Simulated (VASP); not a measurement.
Crystal: HoHg.

```xyz
2
Lattice="3.6460 0.0000 0.0000 0.0000 3.6460 0.0000 0.0000 0.0000 3.6460" Properties=species:S:1:pos:R:3 pbc="T T T"
Hg    0.0000    0.0000    0.0000
Ho    1.8230    1.8230    1.8230
```

| Item | Value |
| --- | --- |
| Program | VASP 6.6.1 |
| Task | single point |
| Functional | PBE |
| Potentials or basis | VASP PAW PBE potentials, release 64 (Hg, Ho_3), 4f in core |
| Cutoff | 900 eV |
| k mesh | 12 × 12 × 12 |
| Occupations | fermi-dirac, width 0.05 eV |
| Spin | collinear spin, ferromagnetic start |
| Starting moments | [0.0, 4.0] μB |

On this cell: pressure 3.7 GPa; largest force zero by symmetry; net moment 0.00 μB per cell; band gap on the k mesh none (metal or under the smearing width).

The same run follows on a disturbed copy (grid = ENCUT=900 k=12x12x12 ISMEAR=-1 SIGMA=0.05 PREC=Accurate EDIFF=1e-08 LREAL=False ADDGRID=False LASPH=True; atoms moved at random, drawn with an rms of 0.1 Å):

```
CELL_PARAMETERS angstrom
3.64600 0.00000 0.00000
0.00000 3.64600 0.00000
0.00000 0.00000 3.64600
ATOMIC_POSITIONS crystal
Hg 0.99988 0.00755 0.99362
Ho 0.52313 0.46302 0.49039
```

**Question.** What changes?

**Answer.** The energy (extrapolated to zero smearing) moves by +22.3 meV/atom; pressure 4.4 GPa; largest force 0.495 eV/Å; net moment 0.00 μB per cell; band gap on the k mesh none (metal or under the smearing width).

Forces on the atoms (eV/Å):
```
Hg   0.243 -0.430 -0.035
Ho  -0.243  0.430  0.035
```

Stress tensor (GPa, compression positive):
```
 4.44 -0.54 -0.04
-0.54  4.20  0.08
-0.04  0.08  4.53
```

Caveats: the magnetic or orbital state may not be the lowest; the 4f electrons are frozen in the core as for a trivalent ion, so they carry no moment and show no levels.

Time and hardware: of two timed runs behind this (PBE single point; inputs of 2 atoms), the shorter needed 2.6 min of wall time and the longer 18 min, on one MPI rank of Intel Xeon 6975P-C (Granite Rapids). Launch command: `mpirun -np 1 vasp_std > vasp.out`. The hosts were shared, so the times are rough.
